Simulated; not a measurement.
The system is EuFe2As2.

```
Eu As Fe
1.0
     0.00000    2.77730    6.02950
     2.74915    0.00000    6.02950
     2.74915    2.77730    0.00000
Eu As Fe
1 2 2
Direct
  0.00000 0.00000 0.00000
  0.63680 0.63680 0.36320
  0.36320 0.36320 0.63680
  0.25000 0.25000 0.25000
  0.75000 0.75000 0.75000
```

Base run:

* Program: an electronic-structure code
* Functional: PBE
* Potentials or basis: built-in PAW
* Cutoff: 420 eV (not typed: the program's choice for these potentials)
* k mesh: 7 × 7 × 7
* Occupations: fermi-dirac, width 0.05 eV
* Spin: no spin polarisation

Its results: band gap on the k mesh none (metal or under the smearing width); pressure -9.6 GPa; largest force 0.902 eV/Å.

**Question.** The run is repeated on the same cell with these changes: spin from no spin polarisation to collinear spin, random start. What comes out?

**Answer.** Band gap on the k mesh none (metal or under the smearing width); pressure -2.8 GPa; net moment -7.02 μB per cell; site moments Eu -6.77; As +0.02; Fe +1.62, -1.67 μB; largest force 0.587 eV/Å.

Caveats: without U or exact exchange the f levels are misplaced, which can close gaps and shift moments and volumes; spin-orbit coupling is left out, which moves the levels of the heavy elements (some runs); the starting moments weren't kept (some runs).

Of two timed runs behind this (PBE single point; inputs of 5 atoms), the shorter took 3.8 min of wall time and the longer 4 min, on 2 threads of Arm Neoverse V1. Launch command: `dft run input.yaml --threads 2 --pin off --max-ram 5632MiB --backend cpu --events-out ev --progress --plain --runs-dir out`. The hosts were shared, and the program was a development build.
